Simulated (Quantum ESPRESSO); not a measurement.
Crystal: TiPbO3.

```xyz
5
Lattice="3.9690 0.0000 0.0000 0.0000 3.9690 0.0000 0.0000 0.0000 3.9690" Properties=species:S:1:pos:R:3 pbc="T T T"
Pb    0.0000    0.0000    0.0000
Ti    1.9845    1.9845    1.9845
O     0.0000    1.9845    1.9845
O     1.9845    1.9845    0.0000
O     1.9845    0.0000    1.9845
```

Measurements of this composition are mostly on another form, of space group No. 99.

| Quantity | Value |
| --- | --- |
| Program | Quantum ESPRESSO 7.5 |
| Task | phonons |
| Functional | PBE |
| Potentials or basis | PseudoDojo 0.4.1 SR PBE standard |
| Cutoff | 1143 eV |
| Density cutoff | 4572 eV |
| k mesh | 6 × 6 × 6, shifted |
| Occupations | fermi-dirac, width 0.05 eV |
| Spin | no spin polarisation |
| Mixing beta | 0.5 |
| Most SCF iterations | 120 |
| SCF threshold | 1e-09 Ry |

The cell and the atoms were relaxed first, to 12.46 Å³/atom (a = 3.964 Å, b = 3.964 Å, c = 3.964 Å, α = 90.00°, β = 90.00°, γ = 90.00°), and the response was taken there.

The first run showed a gap, so the response started from a second, tighter run with fixed occupations.

Q: Which optical modes does the crystal have at the zone centre, and which show in infrared and Raman spectra?

A: The optical modes are 3T1u + T2u. Infrared active: 3T1u. None is Raman active.

Optical modes at Γ, degenerate ones joined, polar ones without the macroscopic field:
```
cm⁻¹  components  symmetry  active in  IR intensity, summed ((D/Å)²/amu)
182i           3       T1u         IR                             264.46
  88           3       T1u         IR                               2.39
 230           3       T2u     silent                               0.00
 463           3       T1u         IR                              22.12
```

Zone-centre frequencies without and with the macroscopic field along z (cm⁻¹):
```
                                  optical modes in rising order
       without  182i 182i 182i 88 88 88 230 230 230 463 463 463
with the field   182i 182i 86 88 88 230 230 230 418 463 463 634
```

Born effective charge tensors (e):
atom 1, Pb
```
3.84 0.00 0.00
0.00 3.84 0.00
0.00 0.00 3.84
```
atom 2, Ti
```
7.22 0.00 0.00
0.00 7.22 0.00
0.00 0.00 7.22
```
atom 3, O
```
-5.93  0.00  0.00
 0.00 -2.55  0.00
 0.00  0.00 -2.55
```
atom 4, O
```
-2.55  0.00  0.00
 0.00 -2.55  0.00
 0.00  0.00 -5.93
```
atom 5, O
```
-2.55  0.00  0.00
 0.00 -5.93  0.00
 0.00  0.00 -2.55
```

Caveat: some modes are imaginary.

The PBE phonon run behind this took 21 min of wall time on one thread of Arm Neoverse V2. The host was shared with other jobs.
